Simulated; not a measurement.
Cu3Pd under changes of volume

One of the cells (12.561 Å³/atom); the others are scaled copies at fixed shape and fractional positions:

```
CELL_PARAMETERS angstrom
3.69000 0.00000 0.00000
0.00000 3.69000 0.00000
0.00000 0.00000 3.69000
ATOMIC_POSITIONS crystal
Pd 0.00000 0.00000 0.00000
Cu 0.50000 0.50000 0.00000
Cu 0.50000 0.00000 0.50000
Cu 0.00000 0.50000 0.50000
```

```yaml
Program: an electronic-structure code
Functional: LDA
Potentials_or_basis: all-electron LAPW, scalar-relativistic
Cutoff: 269 eV (chosen from the basis error)
Basis_error_allowed: 0.002 eV/atom
k_mesh: 7 × 7 × 7
Occupations: fermi-dirac, width 0.05 eV
Spin: no spin polarisation
```

| volume (Å³/atom) | energy over the lowest point (meV/atom) | pressure (GPa) |
| --- | --- | --- |
| 11.807 | 0.00 | -0.2 |
| 12.058 | 3.57 | -4.2 |
| 12.310 | 12.92 | -7.6 |
| 12.561 | 27.35 | -10.6 |
| 12.812 | ? | ? |
| 13.063 | 68.98 | -15.6 |
| 13.315 | 95.14 | -17.6 |

What does the run at 12.812 Å³/atom give?

Energy over the lowest point 46.22 meV/atom; pressure -13.3 GPa.

Worked out: A Birch-Murnaghan fit of order 3 (a polynomial in V^(-2/3)) to the other rows has its minimum at 11.79 Å³/atom, just outside them, with B0 = V·E''(V) = 200 GPa and B' = 5.3. It gives 46.23 meV/atom at 12.812 Å³/atom, against the run's 46.22, and -dE/dV = -13.3 GPa, against -13.3.

Energies are extrapolated to zero smearing.

Run times: 7 timed runs behind this (LDA single point; inputs of 4 atoms) took 8.4 to 11 s of wall time each (median 9.7 s), on 2 threads of Intel Xeon Platinum 8488C (Sapphire Rapids). Launch command: `dft run input.yaml --threads 2 --pin off --max-ram 6144MiB --backend cpu --events-out ev --progress --plain --runs-dir out`. The hosts were shared with other jobs. The program was a development build.
